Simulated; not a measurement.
The calculation used an electronic-structure code, DFT PBE, scalar-relativistic, plane waves, PAW, and for the lanthanide a 4f-in-core norm-conserving potential. Cutoff 770 eV, Γ-centred meshes of about 0.25 Å⁻¹ or finer for metals and 0.3 Å⁻¹ for insulators (2π included), Gaussian smearing. No spin polarisation.

Temperature and zero-point effects are left out.

Two forms of ErB2C2 were relaxed alike.

1. Space group P-3m1 (No. 164), trigonal, a = 2.952 Å, c = 5.712 Å. Er has 6 C at 2.50 Å and 6 B at 2.72 Å; B is surrounded by 4 C at 1.73–1.77 Å, 3 B at 2.26 Å and 3 Er at 2.72 Å; around C lie 4 B at 1.73–1.77 Å and 3 Er at 2.50 Å.

2. Space group Pmma (No. 51), orthorhombic, a = 6.079 Å, b = 3.354 Å, c = 5.786 Å. Around Er lie 4 C at 2.48 Å, 2 B at 2.75 Å and 4 C at 2.92 Å; around B on a site of symmetry mm2 lie 2 C at 1.48 Å, 2 B at 1.94 Å and 2 Er at 2.75 Å; B on a site of symmetry 2/m is surrounded by 2 C at 1.49 Å and 2 B at 1.94 Å; C has 2 B at 1.48–1.49 Å and 2 Er at 2.48 Å.

**Question.** Which would you expect to be lower, and how large is the difference?

**Answer.** Cell 1 is lower, by 139 meV/atom. Cell 1 has space group P-3m1 (No. 164), 8.6 Å³/atom and no gap on its mesh; cell 2 has space group Pmma (No. 51), 11.8 Å³/atom and no gap. Counting C atoms around B and Er (those within 1.25 times the shortest such distance or 1.15 times the sum of covalent radii, 1.27 where that leaves under three; a plus sign parts nearer from farther groups), cell 1 has Er 6, B 4 and cell 2 has Er 4+4, B 2. Cell 2 holds B–B chains (shortest 1.94 Å); in cell 1 the shortest B–B distance is 2.26 Å. The denser one is the lower, and pressure would at first widen the difference. Both come from trial cells of a structure search. A cell as deposited in COD, relaxed alike to P4/mbm, lies 0.44 eV/atom below the lower of the two.

In P-3m1 an odd number of valence electrons (the lanthanide is held trivalent, its 4f shell in the core) allows no gap without spin; another valence of the lanthanide, a larger cell or a magnetic state could open one. With atoms moved at random, cell 1 came back. Cell 2 had no clear such test and can be a saddle point.

The lanthanide is trivalent by construction, without f bands, f moments or other valences.

Wall time of the runs, where recorded: PBE cell relaxation (3 runs, 5 to 10 atoms), 44 s to 4.3 min each on one thread; PBE phonon run, 4.8 min on 3 threads. They ran on Intel Xeon 6975P-C (Granite Rapids). Launch command of the longest: `dft run input.yaml --threads 3 --pin off --max-ram 8448MiB --backend cpu --events-out ev --progress --plain --runs-dir out`. This isn't a like-for-like benchmark. The hosts were shared, so the times are rough. The program was a development build.
